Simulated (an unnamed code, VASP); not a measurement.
## One calculation of Sn3Ge, two programs

Contents of INCAR:

```
  PREC = Accurate
  ENCUT = 520
  EDIFF = 1E-7
  ISMEAR = -1
  SIGMA = 0.05
  LREAL = False
  LASPH = True
  NELM = 60
  ALGO = Normal
  ISIF = 2
  LWAVE = False
  LCHARG = False
  GGA = PE
  NBANDS = 36
```

The input KPOINTS:

```
regular mesh
0
Gamma
  6 6 6
```

Contents of POSCAR:

```
Sn3Ge
1.0
    0.0000000000      3.6331085517      3.6331085517
    3.6331085517      0.0000000000      3.6331085517
    3.6331085517      3.6331085517      0.0000000000
Sn Ge
3 1
Direct
    0.5000000000      0.5000000000      0.5000000000
    0.7500000000      0.7500000000      0.7500000000
    0.2500000000      0.2500000000      0.2500000000
    0.0000000000      0.0000000000      0.0000000000
```

input.yaml

```yaml
crystal:
  lattice:
    - [0.0, 3.6331085517, 3.6331085517]
    - [3.6331085517, 0.0, 3.6331085517]
    - [3.6331085517, 3.6331085517, 0.0]
  atoms:
    - { symbol: Sn, position: [0.5, 0.5, 0.5] }
    - { symbol: Sn, position: [0.75, 0.75, 0.75] }
    - { symbol: Sn, position: [0.25, 0.25, 0.25] }
    - { symbol: Ge, position: [0.0, 0.0, 0.0] }
hamiltonian:
  xc: pbe
  pseudopotentials: { kind: paw }
kpoints:
  mp_grid: { grid: [6, 6, 6] }
scf:
  occupations: { method: fermi_dirac, width: 0.05 }
output:
  forces: true
  stress: true
  eigenvalues: true
```

Change from the starting cell: volume scaled by 0.94.

Alike in both runs: task single point; functional PBE; k mesh 6 × 6 × 6; occupations fermi-dirac, width 0.05 eV; no spin polarisation.

```csv
,VASP,unnamed code
version,VASP 6.6.1,unnamed code
potentials or method,"VASP PAW PBE potentials, release 64 (Sn_d, Ge_d)",unnamed-code PAW
plane-wave cutoff (eV),520,420
valence electrons in the cell,56,56
```

|  | VASP | unnamed code | unnamed code less VASP |
| --- | --- | --- | --- |
| gap on the k mesh at the Fermi level (eV) | none | none | - |
| pressure (GPa) | 3.8 | 3.8 | +0.05 |

A gap of «none» marks a metal or a gap that the smearing closes. With one functional, cell and mesh, what is left measures potentials, basis and numerics.

Time and hardware:

- unnamed code: 1.6 s of wall time on 2 threads of an Intel Xeon at 2.6 GHz (Ice Lake), started by `dft run input.yaml --threads 2 --pin off --max-ram 5120MiB --backend cpu --events-out ev --progress --plain --runs-dir out`.

Each run was timed once on a shared host, so it is rough. A run may also have computed things that aren't shown. The unnamed code was a development build.
